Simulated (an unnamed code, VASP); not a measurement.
**Two plane-wave programs on Cr**

```
Cr
1.0
    -1.55731    1.55731    1.49963
     1.55731   -1.55731    1.49963
     1.55731    1.55731   -1.49963
Cr
1
Direct
  0.00000 0.00000 0.00000
```

Change from the starting cell: strain +0.080 along x and y, +0.040 along z, atoms carried along.

Alike in both runs: task single point; functional PBE; k mesh 24 × 24 × 24; occupations gaussian, width 0.15 eV; no spin polarisation.

```csv
,VASP,unnamed code
version,VASP 6.6.1,unnamed code
potentials or method,"VASP PAW PBE potentials, release 64 (Cr_pv)","scalar-relativistic, plane waves, PAW"
plane-wave cutoff (eV),520,420
valence electrons in the cell,12,14
```

|  | VASP | unnamed code | unnamed code less VASP |
| --- | --- | --- | --- |
| gap on the k mesh at the Fermi level (eV) | none | none | - |
| pressure (GPa) | -36.1 | -36.0 | +0.07 |
| largest component of the traceless stress (GPa) | 4.99 | 5.04 | +0.049 |

A gap of «none» marks a metal or a gap that the smearing closes. The two sets of potentials don't hold the same shells in valence.

Caveats: the cell as given lies far from equilibrium; so large a pressure means that the cell lies far from this level's equilibrium, or that cutoff or potentials fall short (VASP); the run has no spin polarisation. Spin polarisation is off, so any magnetic state and its effect on volume and gap are missing.

How long it took:

- unnamed code: 8.7 s of wall time on 1 thread of an Arm Neoverse V2, started by `dft run input.yaml --threads 1 --pin off --max-ram 2560MiB --backend cpu --events-out ev --progress --plain --runs-dir out`.

Each run was timed once on a shared host, so it is rough. A run may also have computed things that aren't shown. The unnamed code was a development build.
